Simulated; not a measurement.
## CaS under strain

Theory: DFT PBEsol, scalar-relativistic, plane waves, PAW. Settings: 420 eV cutoff, 8×8×6 k-mesh, Gaussian smearing of 0.02 eV, no spin polarisation.

The relaxed crystal:

```yaml
crystal:
  lattice:
    - [2.81658, 2.81658, 0.00000]
    - [-2.81658, 2.81658, 0.00000]
    - [0.00000, 0.00000, 5.63317]
  atoms:
    - { symbol: Ca, position: [0.00000, 0.00000, 0.00000] }
    - { symbol: Ca, position: [0.50000, 0.50000, 0.50000] }
    - { symbol: S, position: [0.50000, 0.50000, 0.00000] }
    - { symbol: S, position: [0.00000, 0.00000, 0.50000] }
```

Deformation: biaxial strain in the a-b plane, with the length and tilt of c and the atoms relaxed, all within the symmetry that the strain leaves. Energies are extrapolated to zero smearing. Gaps are Kohn–Sham gaps over the whole zone.

```tsv
strain (%)	ΔE (meV/atom)	a (Å)	b (Å)	c (Å)	gap (eV)
-3.0	21.8	3.864	3.864	5.691	1.99
-2.0	9.3	3.904	3.904	5.672	2.05
-1.0	2.2	3.943	3.943	5.652	2.11
+0.0	0.0	3.983	3.983	5.633	2.16
+1.0	2.1	4.023	4.023	5.614	2.19
+2.0	8.0	4.063	4.063	5.597	2.22
+3.0	17.2	4.103	4.103	5.579	2.24
```

Question: What stiffness (1/V) d²E/dε² at zero strain does a cubic fit over all points give?

Answer: A cubic fit gives (1/V) d²E/dε² = 311 GPa at zero strain (twice the biaxial modulus).

Question: How does the free axis c answer a small strain?

Answer: Between the innermost points its strain is -0.33 times the applied one.

Question: How fast does the gap move with strain on either side?

Answer: 52 meV per percent on the compressed side and 29 meV per percent on the stretched side.

Time and hardware: 13 of the runs behind this (inputs of 4 atoms) took 11 to 50 s of wall time each (median 21 s), on one thread (processor not recorded). For example: PBEsol single point, 11 s; PBEsol cell relaxation (6 runs), 45 to 50 s each. Launch command: `dft run input.yaml --threads 1 --pin off --max-ram 1331MiB --backend cpu --events-out ev --progress --plain --runs-dir out`. Each time covers all that its run computed. The program was a development build.
